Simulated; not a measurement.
Input file:

```yaml
crystal:
  lattice:
    - [-1.8293640559, 2.7374116739, 2.8078876409]
    - [1.8293640559, -2.7374116739, 2.8078876409]
    - [1.8293640559, 2.7374116739, -2.8078876409]
  atoms:
    - { symbol: Na, position: [0.574211173, 0.574211173, 0.0] }
    - { symbol: "N", position: [0.112021445, 0.112021445, 0.0] }
    - { symbol: O, position: [0.1843792111, -0.010116309, 0.1944955201] }
    - { symbol: O, position: [0.7953881709, -0.010116309, 0.8055044799] }
basis:
  ecutwfc: 420
kpoints:
  mp_grid: { grid: [8, 8, 8] }
hamiltonian:
  xc: pbe
  dispersion: d3bj
scf:
  occupations: { method: gaussian, width: 0.02 }
output:
  forces: true
  stress: true
  eigenvalues: true
relax:
  adjacent_minimum: "off"
  f_tol: 0.005
  max_steps: 50
  cell: { stress_tol: 0.05 }
```

Launched with
```bash
dft run input.yaml --threads 1 --pin off --max-ram 2560MiB --backend cpu --events-out ev --progress --plain --runs-dir out
```

Theory: DFT PBE+D3(BJ), scalar-relativistic, plane waves, PAW.

Part of what the program printed, abridged (final results; tables in files aren't shown):

```
SCF 11 converged in 5 iterations: F = -3004.312283 eV  dr2 = 2.33e-11
SCF converged after 5 iterations
Free energy (F): -3004.312283 eV
Harris-Foulkes:  -3004.312283 eV  (|F-HF|=2.73e-12)
Internal energy: -3004.312283 eV  (E = F + TS)
E sigma→0 (E₀):  -3004.312283 eV
Fermi energy:    3.339296 eV
--- Per-component energies (eV) ---
  E_band       = -323.000198
  E_kinetic    = 598.618491
  E_local      = -2432.981824  (includes V_loc(G=0)·N_el)
  E_nonlocal   = 258.093308
  E_hartree    = 847.141733
  E_xc         = -244.422384
  E_vxc        = -311.581105  (∫ρ·V_xc dr)
  E_paw        = -705.728043  (= ΣΔE_a)
  E_vpaw       = -129.437432  (= ΣTr[D̂ρ^β])
  E_aug_tail   = 0.004869  (compensation charges beyond the density's cutoff)
  E_ewald      = -1324.604704
  E_disp       = -0.433731  (pairwise vdW)
  E_smearing   =  0.000000  (= −TS)
--- Forces (eV/Å), atoms counted from 1 ---
  atom   1  Na     0.00000000     0.00000000    -0.00018694
  atom   2  N      0.00000000     0.00000000     0.00038319
  atom   3  O      0.00000000     0.00008178    -0.00009411
  atom   4  O      0.00000000    -0.00008178    -0.00009411
--- Stress (GPa, compression-positive) ---
       -0.010901       0.000000       0.000000
        0.000000       0.006533       0.000000
        0.000000       0.000000      -0.004202
  P = ⅓ Tr σ = -0.0029 GPa (-0.029 kbar)
--- Band table (eV; the first three rows and the last of 95) ---
  k-point 0: bands = ["-47.3897", "-21.8320", "-19.3354", "-19.3012", "-19.2935", "-17.2451", "-7.6516", "-4.5241", "-3.9742", "-3.6415", "0.1625", "0.9207", "1.6327", "4.9977", "8.2412", "12.5686", "14.2917"]
  k-point 1: bands = ["-47.3894", "-21.8221", "-19.3283", "-19.3059", "-19.2932", "-17.2604", "-7.6323", "-4.5880", "-3.9488", "-3.6755", "0.1075", "0.8698", "1.7196", "4.9342", "8.5441", "12.6279", "14.0703"]
  k-point 2: bands = ["-47.3888", "-21.7945", "-19.3287", "-19.3149", "-19.2928", "-17.2827", "-7.5998", "-4.6623", "-4.0462", "-3.6672", "-0.0538", "0.8182", "1.8912", "4.8210", "9.3314", "12.6917", "13.7321"]
  k-point 94: bands = ["-47.3892", "-21.7513", "-19.3803", "-19.3044", "-19.3004", "-17.3316", "-8.0202", "-4.1996", "-3.9030", "-3.8938", "0.4525", "1.4321", "1.9166", "5.4434", "10.1255", "10.5006", "11.0027"]
--- Relaxed structure (8 steps of the walk, 7 accepted, 3 SCFs on fresh bases) ---
  F+E_penalty+E_count = -3004.31228338 eV   max|allowed force component| = 3.812e-4 eV/Å   (the final SCF, on the basis selected at the relaxed cell)
  cell:  # Å, volume = 53.3476 Å³
    - [-1.76998590, 2.71695143, 2.77333891]
    - [1.76998590, -2.71695143, 2.77333891]
    - [1.76998590, 2.71695143, -2.77333891]
  atoms:
    - { symbol: Na, position: [0.57507482, 0.57507482, 0.0] }
    - { symbol: N, position: [0.11286092, 0.11286092, 0.0] }
    - { symbol: O, position: [0.18467706, -0.01096787, 0.19564493] }
    - { symbol: O, position: [0.79338719, -0.01096787, 0.80435506] }
```

The relaxation met its thresholds.

Time: 2.3 min on 1 thread of Intel(R) Xeon(R) Platinum 8259CL CPU @ 2.50GHz (Skylake/Cascade Lake), with other jobs on the host, peak memory 0.47 GiB.